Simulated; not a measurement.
Crystal: CsGeBr3.

```
CELL_PARAMETERS angstrom
3.96928 2.29167 3.33497
-3.96928 2.29167 3.33497
0.00000 -4.58333 3.33497
ATOMIC_POSITIONS crystal
Cs 0.00130 0.00130 0.00130
Br 0.50547 0.02867 0.50547
Br 0.50547 0.50547 0.02867
Br 0.02867 0.50547 0.50547
Ge 0.47708 0.47708 0.47708
```

The cell comes from a database or a generator and needn't be the stable form of this composition.

- Program: an electronic-structure code
- Task: single point
- Functional: PBE
- Potentials or basis: built-in PAW
- Cutoff: 420 eV (not typed: the program's choice for these potentials)
- k mesh: 5 × 5 × 5
- Occupations: fermi-dirac, width 0.05 eV
- Spin: no spin polarisation

On this cell: pressure 0.8 GPa; largest force 0.242 eV/Å; band gap on the k mesh 2.24 eV, direct.

The same run follows on a disturbed copy (atoms moved at random, drawn with an rms of 0.05 Å):

```
Cs Br Ge
1.0
     3.96928    2.29167    3.33497
    -3.96928    2.29167    3.33497
     0.00000   -4.58333    3.33497
Cs Br Ge
1 3 1
Direct
  0.00411 0.00773 0.99654
  0.51455 0.03630 0.50739
  0.49776 0.51296 0.02635
  0.03628 0.51190 0.50013
  0.48316 0.47425 0.47158
```

Question: What does the disturbed cell give?

Answer: The energy moves by +5.1 meV/atom; pressure 1.2 GPa; largest force 0.521 eV/Å; band gap on the k mesh 2.21 eV, direct.

Forces on the atoms (eV/Å):
```
Cs   0.001 -0.004 -0.004
Br   0.278 -0.144 -0.235
Br   0.069  0.227 -0.116
Br  -0.165 -0.135 -0.129
Ge  -0.182  0.056  0.485
```

Stress tensor (GPa, compression positive):
```
 1.18 -0.02 -0.18
-0.02  1.18  0.05
-0.18  0.05  1.13
```

Caveats: odd divisions of the mesh miss points on the zone boundary, where band edges often lie, so the gap on the mesh can be too wide; spin-orbit coupling is left out, which moves the levels of the heavy elements.

A k mesh can miss the band edges.

Of two timed runs behind this (PBE single point; inputs of 5 atoms), the shorter took 7.7 s of wall time and the longer 23 s, on 2 threads of Intel Xeon at 2.7 GHz. Launch command: `dft run input.yaml --threads 2 --pin off --max-ram 5120MiB --backend cpu --events-out ev --progress --plain --runs-dir out`. The hosts were shared with other jobs. The program was a development build.
